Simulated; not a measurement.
Molecular dynamics on a 2×2×1 supercell (12 atoms) of GeI2 (P-3m1), relaxed with r2SCAN+rVV10. Forces come from PBE in a PAW code: Langevin thermostat and barostat (NPT), 1700 K, steps of 1.5 fs. Computed, non-magnetic; the trajectory is short and the cell small, so nothing here is a converged average.

```yaml
crystal:
  lattice:
    - [8.4488545525, 0.0, 0.0]
    - [-4.2244272762, 7.3169226753, 0.0]
    - [0.0, 0.0, 6.8833111203]
  atoms:
    - { symbol: Ge, position: [0.0, 0.0, 0.0] }
    - { symbol: I, position: [0.1666666667, 0.3333333333, 0.2537184242] }
    - { symbol: I, position: [0.3333333333, 0.1666666667, 0.7462815758] }
    - { symbol: Ge, position: [0.0, 0.5, 0.0] }
    - { symbol: I, position: [0.1666666667, 0.8333333333, 0.2537184242] }
    - { symbol: I, position: [0.3333333333, 0.6666666667, 0.7462815758] }
    - { symbol: Ge, position: [0.5, 0.0, 0.0] }
    - { symbol: I, position: [0.6666666667, 0.3333333333, 0.2537184242] }
    - { symbol: I, position: [0.8333333333, 0.1666666667, 0.7462815758] }
    - { symbol: Ge, position: [0.5, 0.5, 0.0] }
    - { symbol: I, position: [0.6666666667, 0.8333333333, 0.2537184242] }
    - { symbol: I, position: [0.8333333333, 0.6666666667, 0.7462815758] }
kpoints:
  mp_grid: { grid: [3, 3, 2] }
hamiltonian:
  xc: pbe
scf:
  occupations: { method: fermi_dirac, width: 0.146 }
md:
  ensemble: npt_langevin
  temperature: 1700
  timestep: 1.5
  n_steps: 30
  initial_velocities: maxwell_boltzmann
  seed: 9254
```

Command: `dft run input.yaml --threads 4 --pin off --max-ram 3686MiB --backend cpu --events-out ev --progress --plain --runs-dir out`. It ended after 7.7 min on 4 threads of Arm Neoverse N1, with other jobs on the host; peak host memory 1.8 GiB.

```tsv
step	t (fs)	T (K)	free energy F from step 0 (meV/atom)	kinetic energy (meV/atom)	pressure (GPa)	volume (Å³/atom)	largest force (eV/Å)
0	0	1558	0.0	201.4	2.01	35.46	0.03
1	1.5	1662	0.1	214.9	2.03	35.46	0.08
2	3	1558	0.4	201.4	1.97	35.47	0.13
3	4.5	1574	1.0	203.5	1.96	35.48	0.18
4	6	1539	1.7	198.9	1.93	35.49	0.23
5	7.5	1487	2.5	192.2	1.89	35.52	0.28
6	9	1537	3.4	198.7	1.87	35.56	0.32
7	10.5	1444	4.5	186.7	1.81	35.60	0.37
8	12	1318	5.6	170.3	1.74	35.64	0.42
9	13.5	1403	6.9	181.3	1.74	35.69	0.47
10	15	1651	8.5	213.4	1.82	35.72	0.52
11	16.5	1549	10.6	200.2	1.77	35.76	0.58
12	18	1446	12.7	186.9	1.72	35.79	0.64
13	19.5	1558	15.1	201.4	1.75	35.84	0.71
14	21	1604	17.6	207.3	1.76	35.88	0.77
15	22.5	1558	20.4	201.3	1.74	35.92	0.83
16	24	1533	23.3	198.2	1.73	35.97	0.90
17	25.5	1683	26.3	217.5	1.79	36.01	0.96
18	27	1706	29.6	220.5	1.81	36.05	1.01
19	28.5	1724	33.0	222.9	1.82	36.10	1.07
20	30	1562	36.3	201.9	1.76	36.15	1.12
21	31.5	1588	39.6	205.3	1.77	36.21	1.17
22	33	1667	42.9	215.5	1.80	36.28	1.21
```

The temperature starts at 1558 K, is lowest at step 8 (1318 K, 12 fs) and ends at 1667 K. The job's limit cut the run after 22 of 30 steps.

Positions (Å) and forces (eV/Å) at step 22:
```
cell (Å): 8.513 0.000 0.000; -4.257 7.373 0.000; 0.000 0.000 6.936
Ge   0.162  -0.024  -0.096    -0.550   0.327   0.117
I    0.123   2.631   1.795    -0.177  -0.459  -0.362
I    2.186   1.109   5.207     0.009   0.014  -0.030
Ge  -2.183   3.788  -0.111     0.452  -0.735  -0.373
I   -2.122   5.871   1.722    -0.145   1.000   0.671
I    0.045   4.902   5.038    -0.201   0.113   0.600
Ge   4.067  -0.089   0.198     0.591  -0.011  -0.414
I    4.139   2.408   1.766     0.244   0.017   0.008
I    6.485   1.436   5.200     0.005  -0.773  -0.010
Ge   2.160   3.760   0.054    -0.392  -0.102   0.067
I    2.135   5.974   1.839     0.097   0.365  -0.205
I    4.273   4.896   5.127     0.067   0.243  -0.068
```
